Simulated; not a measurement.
Set up this calculation, as the native input.

* Task: relaxation of cell and atoms
* Functional: PBE
* Dispersion: D3(BJ)
* Potentials or basis: built-in PAW
* Cutoff: 420 eV (not typed: the program's choice for these potentials)
* k mesh: 8 × 8 × 8
* Occupations: fermi-dirac, width 0.05 eV
* Spin: no spin polarisation

InTe:

```
Te In
1.0
     0.00000    3.08000    3.08000
     3.08000    0.00000    3.08000
     3.08000    3.08000    0.00000
Te In
1 1
Direct
  0.50000 0.50000 0.50000
  0.00000 0.00000 0.00000
```

One way to write it, as run:

input.yaml

```yaml
crystal:
  lattice:
    - [0.0, 3.08, 3.08]
    - [3.08, 0.0, 3.08]
    - [3.08, 3.08, 0.0]
  atoms:
    - { symbol: Te, position: [0.5, 0.5, 0.5] }
    - { symbol: In, position: [0.0, 0.0, 0.0] }
hamiltonian:
  xc: pbe
  pseudopotentials: { kind: paw }
  dispersion: d3bj
kpoints:
  mp_grid: { grid: [8, 8, 8] }
scf:
  occupations: { method: fermi_dirac, width: 0.05 }
output:
  forces: true
  stress: true
relax:
  f_tol: 0.01
  max_steps: 40
  cell: { stress_tol: 0.05 }
```

Potentials or basis: built-in PAW.

Launch:

```bash
$ dft run input.yaml --threads 2 --pin off --max-ram 5632MiB --backend cpu --events-out ev --progress --plain --runs-dir out
```

It gave:

The relaxed volume is 29.70 Å³/atom. The relaxed cell is a = 4.380 Å, b = 4.380 Å, c = 4.380 Å, α = 60.00°, β = 60.00°, γ = 60.00°. The space group after relaxing (to 0.05 Å) is Fm-3m (No. 225), the energy gained by relaxing is 1.1 meV/atom and the ionic steps are 4. The pressure after relaxing is 0.0 GPa.

Caveat: the plane-wave basis is chosen anew once the cell has moved, so the energies of steps on either side of that aren't comparable.

It took 2.7 s on 2 threads of Arm Neoverse V2, with other jobs on the host, peak memory 0.35 GiB.
